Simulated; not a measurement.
Crystal: EuNi2Ge2.

```
Eu Ge Ni
1.0
    -2.05315    2.05315    5.02463
     2.05315   -2.05315    5.02463
     2.05315    2.05315   -5.02463
Eu Ge Ni
1 2 2
Cartesian
  0.0000 0.0000 0.0000
  0.0000 0.0000 3.6652
  0.0000 0.0000 6.3840
  0.0000 2.0531 2.5123
  2.0531 0.0000 2.5123
```

The cell is a database's computed one.

Base run:

| Quantity | Value |
| --- | --- |
| Program | unnamed code |
| Functional | r2SCAN |
| Potentials or basis | all-electron LAPW, scalar-relativistic |
| Cutoff | 325 eV |
| Density cutoff | 1299 eV |
| Basis error allowed | 0.002 eV/atom |
| k mesh | 9 × 9 × 9 |
| Occupations | fermi-dirac, width 0.05 eV |
| Spin | collinear spin, ferromagnetic start |
| Starting moments | [7.0, 0.0, 0.0, 1.0, 1.0] μB |

Its results: pressure -0.3 GPa; net moment 7.03 μB per cell; site moments Eu +6.68; Ge -0.01; Ni +0.06 μB.

**Question.** The run is repeated on the same cell with these changes: functional from r2SCAN to LDA. What comes out?

**Answer.** Pressure -6.8 GPa; net moment 6.86 μB per cell; site moments Eu +6.60; Ge -0.00; Ni +0.02 μB.

Caveats: an open f shell can end in a state above the lowest.

Not every run made on this cell is shown here.

Wall-clock times with 5 atoms in the input: LDA band structure, 72 s; r2SCAN band structure, 1.8 min. They ran on 4 threads of Intel Xeon 6975P-C (Granite Rapids). This isn't a like-for-like benchmark. The hosts were shared, and the program was a development build.
